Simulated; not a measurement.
# CuPd (Skaergaardite): relaxation of cell and atoms with PBEsol

Crystal: CuPd (Skaergaardite).

```
Pd Cu
1.0
     2.98800    0.00000    0.00000
     0.00000    2.98800    0.00000
     0.00000    0.00000    2.98800
Pd Cu
1 1
Direct
  0.50000 0.50000 0.50000
  0.00000 0.00000 0.00000
```

| Quantity | Value |
| --- | --- |
| Program | unnamed code |
| Task | relaxation of cell and atoms |
| Functional | PBEsol |
| Potentials or basis | built-in PAW |
| Cutoff | 420 eV (not typed: the program's choice for these potentials) |
| k mesh | 9 × 9 × 9 |
| Occupations | fermi-dirac, width 0.05 eV |
| Spin | no spin polarisation |
| Target pressure | 2 GPa |
| Target pressure (GPa) | 2 |

```yaml
Relaxed_volume: 12.86 Å³/atom
Relaxed_cell: a = 2.952 Å, b = 2.952 Å, c = 2.952 Å, α = 90.00°, β = 90.00°, γ = 90.00°
Space_group_after_relaxing_to_0.05_Å: Pm-3m (No. 221)
Energy_change_on_relaxing_the_enthalpy_is_what_falls: -4.2 meV/atom
Ionic_steps: 4
Pressure_after_relaxing: 2.0 GPa
Band_gap_on_the_k_mesh: none (metal or under the smearing width)
```

The path:
```tsv
step	energy change (eV)	largest force (eV/Å)	volume (Å³)
1	0.0000	0.0000	26.68
2	-0.0084	0.0000	25.68
3	-0.0089	0.0000	25.71
4	-0.0084	0.0000	25.71
```

Final structure:
```
CELL_PARAMETERS angstrom
2.95156 0.00000 0.00000
0.00000 2.95156 0.00000
0.00000 0.00000 2.95156
ATOMIC_POSITIONS crystal
Pd 0.50000 0.50000 0.50000
Cu 0.00000 0.00000 0.00000
```

Levels at points of the mesh, in eV from the Fermi level:
| k point | band 15 | band 16 | band 17 | band 18 | band 19 | band 20 | band 21 | band 22 | band 23 |
| --- | --- | --- | --- | --- | --- | --- | --- | --- | --- |
| (0.00, 0.00, 0.00) | -1.14 | -1.14 | -0.11 | -0.11 | -0.11 | 9.04 | 9.04 | 9.04 | 16.33 |

Wall time 3.2 s on 2 threads of Arm Neoverse V1 (shared host), peak memory 0.31 GiB.

Caveat: the plane-wave basis is chosen anew once the cell has moved, so the energies of steps on either side of that aren't comparable; the PAW data sets come from PBE, with cores solved anew for the run's functional, which leaves a small shift of forces and pressure.
